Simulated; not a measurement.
**YIn5Rh: experiment and calculation**

**Experimental background.**

From “Antiferromagnetism weakening with Y-substitution in the TbRhIn5 intermetallic system”, 2017, arxiv:1709.00063, for a powder of YIn5Rh at 300 K: lattice constant a 4.6034 ± 0.00008 Å; lattice constant c 7.4151 ± 0.0002 Å.

The results are compared with them further down.

Level of theory: DFT PBEsol, scalar-relativistic, plane waves, PAW.

Settings: cutoff 420 eV, Γ-centred mesh 8×8×6 on the computed 7-atom cell, Gaussian smearing of 0.10 eV; no spin polarisation.

Relaxed structure, symmetry kept:

```yaml
crystal:
  lattice:
    - [4.59108, 0.00000, 0.00000]
    - [0.00000, 4.59108, 0.00000]
    - [0.00000, 0.00000, 7.38426]
  atoms:
    - { symbol: Y, position: [0.00000, 0.00000, 0.00000] }
    - { symbol: In, position: [0.00000, 0.50000, 0.30051] }
    - { symbol: In, position: [0.00000, 0.50000, 0.69949] }
    - { symbol: In, position: [0.50000, 0.00000, 0.30051] }
    - { symbol: In, position: [0.50000, 0.00000, 0.69949] }
    - { symbol: In, position: [0.50000, 0.50000, 0.00000] }
    - { symbol: Rh, position: [0.00000, 0.00000, 0.50000] }
```

| Property | Result |
| --- | --- |
| Space group | P4/mmm (No. 123) |
| Volume per atom | 22.24 Å³ |
| Formation energy from the elements' standard states (uncorrected) | -0.474 eV/atom |
| Kohn–Sham band gap | none (metal) |
| Density of states at the Fermi level | 2.13 states/eV per cell |
| Löwdin character within 0.5 eV of the Fermi level | In 5p 47 %, Y 4d 21 %, Rh 4d 16 %, In 5s 13 % |
| Bulk modulus | 81 GPa |
| Its pressure derivative | 5.1 |
| Bader charges (e) | Y (1 in the cell) 1.33, In (4 in the cell) 0.02, In (1 in the cell) -0.47, Rh (1 in the cell) -0.94 |

Measured lattice constant a of YIn5Rh: 4.6034 Å (300 K; powder; the paper above). This calculation gives 4.591 Å (-0.3 %). Measured lattice constant c of YIn5Rh: 7.4151 Å (300 K; powder; the paper above). This calculation gives 7.384 Å (-0.4 %). The calculation is for 0 K without zero-point motion.

Cost: 9 runs of about 7.8 core-minutes in all, on AMD EPYC 9R45 (Zen 5) (shared hosts).